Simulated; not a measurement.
## Two inputs for Cu3P with Cd replacing Cu

Cell: a cell of Cu3P (space group P6_3cm) built from a measured structure from the Crystallography Open Database (COD), with all atoms left at the host's positions.

```cif
data_CdCu17P6
_symmetry_space_group_name_H-M 'P3'
_symmetry_Int_Tables_number 143
_cell_length_a 6.9986
_cell_length_b 6.9986
_cell_length_c 7.1357
_cell_angle_alpha 90.000
_cell_angle_beta 90.000
_cell_angle_gamma 120.000
loop_
_atom_site_label
_atom_site_type_symbol
_atom_site_symmetry_multiplicity
_atom_site_Wyckoff_symbol
_atom_site_fract_x
_atom_site_fract_y
_atom_site_fract_z
Cu1 Cu 3 d 0.7194 0.0000 0.5765
Cu2 Cu 3 d 0.7194 0.7194 0.0765
Cu7 Cu 3 d 0.6239 0.0000 0.9246
Cu8 Cu 3 d 0.6239 0.6239 0.4246
Cd Cd 1 b 0.3333 0.6667 0.6998
Cu14 Cu 1 c 0.6667 0.3333 0.1998
Cu15 Cu 1 c 0.6667 0.3333 0.6998
Cu16 Cu 1 b 0.3333 0.6667 0.1998
Cu17 Cu 1 a 0.0000 0.0000 0.8213
Cu18 Cu 1 a 0.0000 0.0000 0.3213
P19 P 3 d 0.6678 0.0000 0.2500
P20 P 3 d 0.6678 0.6678 0.7500
```

One atom of each set is listed.

Reference run. Computed with an electronic-structure code: DFT, PBE, plane waves and PAW, scalar-relativistic, 420 eV cutoff, Γ-centred 3×3×3 k-points, Fermi–Dirac smearing 0.01 eV, cell charge +1.

Question: The input is changed as follows: `kpoints.mp_grid.grid`: [3, 3, 3] → [2, 2, 2]. What happens to V_zz (10²¹ V/m²) and η?

Answer: 

```tsv
site	V_zz reference	η reference	V_zz changed	η changed
Cu1	1.32	0.39	1.38	0.14
Cu2	0.80	0.33	0.87	0.29
Cu7	1.37	0.81	-1.13	0.74
Cu8	-1.21	0.89	-0.96	0.98
Cd	16.47	0.00	15.46	0.00
Cu14	2.38	0.00	1.21	0.00
Cu15	2.48	0.00	1.92	0.00
Cu16	2.74	0.00	1.54	0.00
Cu17	1.66	0.00	1.67	0.00
Cu18	1.55	0.00	0.88	0.00
P19	-0.81	0.10	-1.34	0.15
P20	-0.74	0.75	-0.88	0.83
```

The largest change of V_zz along a kept axis is on Cu16, from 2.74 to 1.54. In per cent, |V_zz| changes by -6 on Cd, -49 to -23 on Cu (all sites that start above 2). Where |V_zz| stays above 0.1 and the axes keep their order, η moves most on Cu1, from 0.39 to 0.14. On Cu7 the largest principal value lies along another axis in the second run, so the two V_zz can't be compared directly. SCF iterations: 12 and 11. In the changed run the k-mesh is coarser than the standard one, so its values aren't converged ones.

On the reference run: The run isn't spin-polarised, and a state with spin may lie lower. The defect repeats with the cell of 24 atoms, so it feels its images: sites between two images don't show the values beside a lone defect, and zeros or small values of η there can come from the images' arrangement. Cu and P carry a gradient in the pure host already, so the values there aren't the defect's effect alone. A uniform background compensates the cell's charge. The defect cell has no gap above 0.1 eV on its mesh, so the values can hang on the smearing and the k-mesh. Without spin–orbit coupling (the program notes it for Cd) the gradients can shift by some per cent, and by up to a factor of two, as the program warns. The cell keeps the host's lattice, where the PBE pressure is 6 GPa (in a charged cell this depends on the convention for the mean potential). The neighbours have not yet relaxed around the defect (largest force 2.2 eV/Å), so a real crystal will differ.

Timing: of two timed runs behind this (inputs of 24 atoms), the shorter needed 51 s of wall time and the longer 3.1 min, on one thread of Arm Neoverse V1. Launch command: `dft run input.yaml --threads 1 --pin off --max-ram 3072MiB --backend cpu --events-out ev --progress --plain --runs-dir out`. The machines were shared with other jobs. The program was a development build.
